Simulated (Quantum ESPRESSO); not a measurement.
A run of Quantum ESPRESSO 7.5 is set up as follows.

The input pw.in:

```
&CONTROL
  calculation = 'scf'
  prefix = 'pwscf'
  outdir = './tmp'
  pseudo_dir = './pseudo'
  tprnfor = .true.
  tstress = .true.
  disk_io = 'nowf'
/
&SYSTEM
  ibrav = 0
  nat = 5
  ntyp = 3
  ecutwfc = 56
  ecutrho = 448
  nbnd = 34
  occupations = 'smearing'
  smearing = 'fd'
  degauss = 0.00367493
  nspin = 2
  starting_magnetization(1) = 0
  starting_magnetization(2) = 0.1875
  starting_magnetization(3) = 0
/
&ELECTRONS
  conv_thr = 1d-09
  electron_maxstep = 120
  mixing_beta = 0.3
/
ATOMIC_SPECIES
Sr    87.6200 sr_pbesol_v1.uspp.F.UPF
Fe    55.8450 fe_pbesol_v1.5.uspp.F.UPF
O     15.9990 o_pbesol_v1.2.uspp.F.UPF
CELL_PARAMETERS bohr
   7.2354094515    0.0000000000    0.0000000000
   0.0000000000    7.2354094515    0.0000000000
   0.0000000000    0.0000000000    7.2354094515
ATOMIC_POSITIONS bohr
Sr     0.0000000000    0.0000000000    0.0000000000
Fe     3.6177047258    3.6177047258    3.6177047258
O      3.6177047258    3.6177047258    0.0000000000
O      3.6177047258    0.0000000000    3.6177047258
O      0.0000000000    3.6177047258    3.6177047258
K_POINTS automatic
5 5 5 0 0 0
HUBBARD {atomic}
U Fe-3d 5.0
```

Potentials or basis: GBRV 1.5 PBEsol.

Run with:

```console
$ OMP_NUM_THREADS=1 mpirun -n 2 pw.x -nk 2 -in pw.in > pw.out
```

Task: Estimate the net moment.

Result: 4.02 μB per cell.

Task: What does it give for the site moments?

Result: Sr +0.01; Fe +3.49; O +0.05 μB.

Eigenvalues of the final occupation matrices:
```tsv
site	spin	trace	eigenvalues
Fe 2 3d	1	4.83	0.92 0.92 1.00 1.00 1.00
Fe 2 3d	2	1.27	0.18 0.18 0.18 0.36 0.36
```

Caveat: the k mesh is coarse; a cell with one magnetic atom can't hold antiferromagnetic order, which such compounds often take. The state reached can hang on the start; a lower one may exist.

Cost: the PBEsol+U single point behind this (5 atoms in its input) needed 83 s on 2 MPI ranks of AMD EPYC (Zen 3). The host was shared with other jobs.
